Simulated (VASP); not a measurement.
# Sr3SnO (Pm-3m) in VASP: notebook

Aim: see how the results for Sr3SnO move with the level of theory and the settings. Levels: PBE, PBE+D3, PBE+D3(BJ), PBE+D4. Tasks: single point, relaxation of cell and atoms.

All numbers are computed with VASP 6.6.1; they aren't measurements. Logs are shortened: lines on timing, memory, paths and dates and some standing lists are left out, and cuts for length are marked.

### 1 The structure

The structure is cubic, space group Pm-3m (No. 221). Conventional cell: a = 5.120 Å, b = 5.120 Å, c = 5.120 Å, α = 90.00°, β = 90.00°, γ = 90.00°. Sn (site symmetry m-3m) is surrounded by 12 Sr at 3.62 Å. Sr (site symmetry 4/mmm) has 2 O at 2.56 Å as nearest neighbours. O (site symmetry m-3m) has 6 Sr at 2.56 Å as nearest neighbours.

### 2 Single point, PBE

Input file INCAR:

```
SYSTEM = Sr3SnO
PREC = Accurate
ENCUT = 520
EDIFF = 1E-6
ISMEAR = 0
SIGMA = 0.014
LREAL = .False.
LASPH = .True.
NELM = 100
ALGO = Normal
ISIF = 2
LWAVE = .False.
LCHARG = .True.
GGA = PE
LELF = .True.
LVHAR = .True.
NBANDS = 33
```

Input file KPOINTS:

```
Automatic mesh
0
Gamma
  5 5 5
  0 0 0
```

Input file POSCAR:

```
Sr3SnO
1.0
    5.1200000000      0.0000000000      0.0000000000
    0.0000000000      5.1200000000      0.0000000000
    0.0000000000      0.0000000000      5.1200000000
Sn Sr O
1 3 1
Direct
    0.0000000000      0.0000000000      0.0000000000
    0.5000000000      0.5000000000      0.0000000000
    0.5000000000      0.0000000000      0.5000000000
    0.0000000000      0.5000000000      0.5000000000
    0.5000000000      0.5000000000      0.5000000000
```

Potentials or basis: VASP PAW PBE potentials, release 64 (Sn_d, Sr_sv, O).

The run is started by

```bash
$ cat potpaw_PBE.64/Sn_d/POTCAR potpaw_PBE.64/Sr_sv/POTCAR potpaw_PBE.64/O/POTCAR > POTCAR
$ mpirun -np 1 vasp_std > vasp.out
```

OUTCAR:

```text
SYSTEM = Sr3SnO
   PREC = Accurate
   ENCUT = 520
   EDIFF = 1E-6
   ISMEAR = 0
   LREAL = .False.
   LASPH = .True.
   NELM = 100
   ISIF = 2
   GGA = PE

 ion  position               nearest neighbor table
   1  0.000  0.000  0.000-   2 3.62   3 3.62   4 3.62   3 3.62   4 3.62   2 3.62   4 3.62   4 3.62
                             2 3.62   3 3.62   3 3.62   2 3.62
   2  0.500  0.500  0.000-   5 2.56   5 2.56   4 3.62   1 3.62   3 3.62   4 3.62   3 3.62   1 3.62
                             3 3.62   3 3.62   1 3.62   4 3.62   4 3.62   1 3.62
   3  0.500  0.000  0.500-   5 2.56   5 2.56   4 3.62   1 3.62   1 3.62   2 3.62   2 3.62   4 3.62
                             2 3.62   2 3.62   1 3.62   4 3.62   1 3.62   4 3.62
   4  0.000  0.500  0.500-   5 2.56   5 2.56   3 3.62   1 3.62   1 3.62   2 3.62   1 3.62   3 3.62
                             1 3.62   2 3.62   3 3.62   2 3.62   2 3.62   3 3.62
   5  0.500  0.500  0.500-   2 2.56   3 2.56   4 2.56   2 2.56   3 2.56   4 2.56

  LATTYP: Found a simple cubic cell.
 ALAT       =     5.1200000000

  Lattice vectors:

 A1 = (   5.1200000000,   0.0000000000,   0.0000000000)
 A2 = (   0.0000000000,   5.1200000000,   0.0000000000)
 A3 = (   0.0000000000,   0.0000000000,   5.1200000000)

Analysis of symmetry for initial positions (statically):
=====================================================================
 Subroutine PRICEL returns:
 Original cell was already a primitive cell.

 Routine SETGRP: Setting up the symmetry group for a
 simple cubic supercell.

 Subroutine GETGRP returns: Found 48 space group operations
 (whereof 48 operations were pure point group operations)
 out of a pool of 48 trial point group operations.

The static configuration has the point symmetry O_h .

Analysis of symmetry for dynamics (positions and initial velocities):
=====================================================================
 Subroutine PRICEL returns:
 Original cell was already a primitive cell.

 Routine SETGRP: Setting up the symmetry group for a
 simple cubic supercell.

 Subroutine GETGRP returns: Found 48 space group operations
 (whereof 48 operations were pure point group operations)
 out of a pool of 48 trial point group operations.

The dynamic configuration has the point symmetry O_h .

 Subroutine INISYM returns: Found 48 space group operations
 (whereof 48 operations are pure point group operations),
 and found     1 'primitive' translations

----------------------------------------------------------------------------------------

                                     Primitive cell

  volume of cell :     134.2177

  direct lattice vectors                    reciprocal lattice vectors
     5.120000000  0.000000000  0.000000000     0.195312500  0.000000000  0.000000000
     0.000000000  5.120000000  0.000000000     0.000000000  0.195312500  0.000000000
     0.000000000  0.000000000  5.120000000     0.000000000  0.000000000  0.195312500

  length of vectors
     5.120000000  5.120000000  5.120000000     0.195312500  0.195312500  0.195312500

  position of ions in fractional coordinates (direct lattice)
     0.000000000  0.000000000  0.000000000
     0.500000000  0.500000000  0.000000000
     0.500000000  0.000000000  0.500000000
     0.000000000  0.500000000  0.500000000
     0.500000000  0.500000000  0.500000000

  ion indices of the primitive-cell ions
   primitive index   ion index
                 1           1
                 2           2
                 3           3
                 4           4
                 5           5

----------------------------------------------------------------------------------------

 KPOINTS: Automatic mesh

Automatic generation of k-mesh.
 Grid dimensions read from file:
 generate k-points for:    5    5    5

 Generating k-lattice:

  Cartesian coordinates                     Fractional coordinates (reciprocal lattice)
     0.039062500  0.000000000  0.000000000     0.200000000  0.000000000  0.000000000
     0.000000000  0.039062500  0.000000000     0.000000000  0.200000000  0.000000000
     0.000000000  0.000000000  0.039062500     0.000000000  0.000000000  0.200000000

  Length of vectors
     0.039062500  0.039062500  0.039062500

  Shift w.r.t. Gamma in fractional coordinates (k-lattice)
     0.000000000  0.000000000  0.000000000

 Subroutine IBZKPT returns following result:
 ===========================================

 Found     10 irreducible k-points:

 Following reciprocal coordinates:
            Coordinates               Weight
  0.000000  0.000000  0.000000      1.000000
  0.200000  0.000000  0.000000      6.000000
  0.400000  0.000000  0.000000      6.000000
  0.200000  0.200000  0.000000     12.000000
  0.400000  0.200000  0.000000     24.000000
  0.400000  0.400000  0.000000     12.000000
  0.200000  0.200000  0.200000      8.000000
  0.400000  0.200000  0.200000     24.000000
  0.400000  0.400000  0.200000     24.000000
  0.400000  0.400000  0.400000      8.000000
   k-points           NKPTS =     10   k-points in BZ     NKDIM =     10   number of bands    NBANDS=     33
   number of dos      NEDOS =    301   number of ions     NIONS =      5
   total plane-waves  NPLWV =  64000
   dimension x,y,z NGX =    40 NGY =   40 NGZ =   40
   dimension x,y,z NGXF=    80 NGYF=   80 NGZF=   80
   ions per type =               1   3   1
   NGX,Y,Z   is equivalent  to a cutoff of  12.99, 12.99, 12.99 a.u.
   NGXF,Y,Z  is equivalent  to a cutoff of  25.98, 25.98, 25.98 a.u.
 SYSTEM =  Sr3SnO
   PREC   = accura    normal or accurate (medium, high low for compatibility)
   ISTART =      0    job   : 0-new  1-cont  2-samecut
   ICHARG =      2    charge: 1-file 2-atom 10-const
   ISPIN  =      1    spin polarized calculation?
   LNONCOLLINEAR =      F non collinear calculations
   LSORBIT =      F    spin-orbit coupling
   LASPH  =      T    aspherical Exc in radial PAW
   ENCUT  =  520.0 eV  38.22 Ry    6.18 a.u.   9.52  9.52  9.52*2*pi/ulx,y,z
   NELM   =    100;   NELMIN=  2; NELMDL= -5     # of ELM steps
   EDIFF  = 0.1E-05   stopping-criterion for ELM
   LREAL  =      F    real-space projection
   EDIFFG = 0.1E-04   stopping-criterion for IOM
   NSW    =      0    number of steps for IOM
   IBRION =     -1    ionic relax: 0-MD 1-quasi-New 2-CG
   NFREE  =      0    steps in history (QN), initial steepest desc. (CG)
   ISIF   =      2    stress and relaxation
   ISYM   =      2    0-nonsym 1-usesym 2-fastsym
   POTIM  = 0.5000    time-step for ionic-motion
   TEBEG  =    0.0;   TEEND  =   0.0 temperature during run
   PSTRESS=    0.0 pullay stress
   NELECT =      50.0000    total number of electrons
   NUPDOWN=      -1.0000    fix difference up-down
   EMIN   =  10.00;   EMAX   =-10.00  energy-range for DOS
   EFERMI =   0.00;   METHOD = LEGACY
   ISMEAR =     0;   SIGMA  =   0.01  broadening in eV -4-tet -1-fermi 0-gaus
   EFERMI_NEDOS =   21; number of points for ismear=-14 and -15
   IALGO  =     38    algorithm
   IMIX   =      4    mixing-type and parameters
     AMIX     =   0.40;   BMIX     =  1.00
     AMIX_MAG =   1.60;   BMIX_MAG =  1.00
  volume/ion in A,a.u.               =      26.84       181.15
  Fermi-wavevector in a.u.,A,eV,Ry     =   1.177954  2.226010 18.879102  1.387575
  Thomas-Fermi vector in A             =   2.314291
   LORBIT       =      0    0 simple, 1 ext, 2 COOP (PROOUT), +10 PAW based schemes
   GGA     = PE    functional components
   LHFCALC =     F    Hartree Fock is set to
   AEXX    =    0.0000 exact exchange contribution
   IVDW    =     0    specifies the selected vdW correction
   LEPSILON=     F    determine dielectric tensor
   LRPA    =     F    only Hartree local field effects (RPA)
 non-spin polarized calculation
 Gauss-broadening in eV      SIGMA  =   0.01
  energy-cutoff  :      520.00
  volume of cell :      134.22
 maximum number of plane-waves:      3695
 NGX is ok and might be reduce to    40
   NGX = 19   NGY = 19   NGZ = 19

 number of electron      50.0000010 magnetization

 Free energy of the ion-electron system (eV)
  ---------------------------------------------------
  ext. energy  EPLUGINS =         0.00000000
  ---------------------------------------------------
  free energy    TOTEN  =       -21.22405290 eV

  energy without entropy =      -21.22388013  energy(sigma->0) =      -21.22396652

 E-fermi :   4.5387     XC(G=0):  -9.3469

 val. band max:        4.2736872888   @ k =   0.0000   0.0000   0.0000
 cond. band min:       4.5429218763   @ k =   0.0000   0.0000   0.0000
 fundamental gap:      0.2692345875
 Fermi energy:         4.5386578938

 k-point     1 :       0.0000    0.0000    0.0000
  band No.  band energies     occupation
      1     -31.4950      2.00000
      2     -31.3680      2.00000
      3     -31.3680      2.00000
      4     -16.0168      2.00000
      5     -16.0168      2.00000
      6     -16.0168      2.00000
[... 25 lines left out ...]
     32       8.4739      0.00000
     33       8.5819      0.00000

 k-point     2 :       0.2000    0.0000    0.0000
  band No.  band energies     occupation
      1     -31.4842      2.00000
      2     -31.3783      2.00000
      3     -31.3678      2.00000
      4     -16.0184      2.00000
      5     -16.0184      2.00000
      6     -16.0168      2.00000
[... 25 lines left out ...]
     32       8.0317      0.00000
     33       8.7721      0.00000
[... 250 lines left out ...]
     32       8.0126      0.00000
     33       8.2509      0.00000

 k-point    10 :       0.4000    0.4000    0.4000
  band No.  band energies     occupation
      1     -31.4165      2.00000
      2     -31.4043      2.00000
      3     -31.4043      2.00000
      4     -16.0181      2.00000
      5     -16.0177      2.00000
      6     -16.0177      2.00000
[... 25 lines left out ...]
     32       8.0706      0.00000
     33       9.0053      0.00000

------------------------ aborting loop because EDIFF is reached ----------------------------------------

  FORCE on cell =-STRESS in cart. coord.  units (eV):
  Direction    XX          YY          ZZ          XY          YZ          ZX
  --------------------------------------------------------------------------------------
  -------------------------------------------------------------------------------------
  Total        1.3801544      1.3801544      1.3801544     -0.0000000      0.0000000     -0.0000000
  in kB       16.4751116     16.4751116     16.4751116     -0.0000000      0.0000000     -0.0000000
  external PRESSURE =      16.4751116 kB  Pullay stress =       0.0000000 kB

 VOLUME and BASIS-vectors are now :
 -----------------------------------------------------------------------------
  energy-cutoff  :      520.00
  volume of cell :      134.22
      direct lattice vectors                 reciprocal lattice vectors
     5.120000000  0.000000000  0.000000000     0.195312500  0.000000000  0.000000000
     0.000000000  5.120000000  0.000000000     0.000000000  0.195312500  0.000000000
     0.000000000  0.000000000  5.120000000     0.000000000  0.000000000  0.195312500

 POSITION                                       TOTAL-FORCE (eV/Angst)
 -----------------------------------------------------------------------------------
      0.00000      0.00000      0.00000         0.000000      0.000000      0.000000
      2.56000      2.56000      0.00000         0.000000      0.000000      0.000000
      2.56000      0.00000      2.56000         0.000000      0.000000      0.000000
      0.00000      2.56000      2.56000         0.000000      0.000000      0.000000
      2.56000      2.56000      2.56000         0.000000      0.000000      0.000000
 -----------------------------------------------------------------------------------
    total drift:                                0.000000      0.000000     -0.000000

  FREE ENERGIE OF THE ION-ELECTRON SYSTEM (eV)
  ---------------------------------------------------
  free  energy   TOTEN  =       -21.2240529022 eV

  energy  without entropy=      -21.2238801284  energy(sigma->0) =      -21.22396652
```

It took 18 s on 1 thread of Intel Xeon 6975P-C (Granite Rapids), shared host; peak memory 0.25 GiB.

What came out:

```
Free energy            : -21.2241 eV
Pressure               : 1.6 GPa
Band gap on the k mesh : none (metal or under the smearing width)
```

[end of part 1 of 2]
